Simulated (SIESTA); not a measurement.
TaO2 in SIESTA: convergence with Tolerance

Input of the first run (Tolerance 0.1); the others differ in this setting and in those tied to it:

The input TaO2.fdf:

```
SystemName                      TaO2
SystemLabel                     TaO2
NumberOfSpecies                 2
NumberOfAtoms                   6
%block ChemicalSpeciesLabel
  1  73 Ta
  2   8 O
%endblock ChemicalSpeciesLabel

LatticeConstant                 1.0 Ang
%block LatticeVectors
     5.0071460000     0.0000000000     0.0000000000
     0.0000000000     5.0071460000     0.0000000000
     0.0000000000     0.0000000000     2.8761010000
%endblock LatticeVectors
AtomicCoordinatesFormat         Fractional
%block AtomicCoordinatesAndAtomicSpecies
     0.4911620000     0.4997330000    -0.0005060000  1  Ta
     0.0075020000     0.0049860000     0.5027980000  1  Ta
     0.7855870000     0.7793040000    -0.0067800000  2  O
     0.2198870000     0.2219730000    -0.0141900000  2  O
     0.2796850000     0.7199280000     0.5077600000  2  O
     0.7122430000     0.2794570000     0.4877080000  2  O
%endblock AtomicCoordinatesAndAtomicSpecies

%block kgrid.MonkhorstPack
    3   0   0  0.0
    0   3   0  0.0
    0   0   5  0.0
%endblock kgrid.MonkhorstPack
XC.Functional                   GGA
XC.Authors                      PBE
PAO.BasisSize                   DZP
PAO.EnergyShift                 0.002 Ry
Mesh.Cutoff                     800 Ry
OccupationFunction              FD
ElectronicTemperature           0.05 eV
MaxSCFIterations                120
SCF.MustConverge                false
SCF.Mixer.Method                Pulay
SCF.Mixer.Weight                0.25
SCF.Mixer.History               8
SCF.DM.Tolerance                1.0e-01
SCF.H.Tolerance                 1.0e+00 eV
WriteForces                     true
Charge.Mulliken                 end
```

Potentials or basis: PseudoDojo 0.4 standard (PBE files), DZP (energy shift 0.002 Ry).

Launch:

```bash
$ siesta TaO2.fdf > TaO2.out 2>&1
```

The cell isn't the ideal one: atoms moved at random, drawn with an rms of 0.05 Å.

The cell comes from a database or a generator and needn't be the stable form of this composition.

Hardware: 1 thread of Arm Neoverse V2 (shared host).

Task: The values tried are 0.1, 0.01, 0.001, 0.0001, 1e-05, 1e-06, loosest first. From which on does the pressure stay within 0.1 GPa of the tightest run that finished?

Result: From 0.001 on.

```tsv
Tolerance	energy less the tightest run, at zero smearing (meV/atom)	pressure (GPa)	largest force (eV/Å)	SCF cycles	CPU time (s)	peak memory (GiB)
0.1	6.54	4.83	1.852	4	57	0.47
0.01	0.06	2.98	1.854	7	71	0.48
0.001	0.00	2.86	1.858	9	81	0.48
0.0001	0.00	2.87	1.858	11	91	0.48
1e-05	0.00	2.87	1.858	13	100	0.48
1e-06	0.00	2.87	1.858	16	120	0.48
```

Against the tightest run, the energy stays within 1 meV/atom from 0.01 on; the largest force stays within 0.005 eV/Å from 0.01 on. The tightest run that finished is the yardstick and may itself not be fully converged.

Caveat, for the tightest run too: the k mesh is coarse (spacing up to 0.44 Å⁻¹), so the values aren't converged; semicore shells carry a single zeta, which can move pressures by several GPa and volumes by a few percent; the basis of atomic orbitals isn't converged, which shifts pressures, moduli and gaps. Spin-orbit coupling is left out, which matters for the levels of Ta.
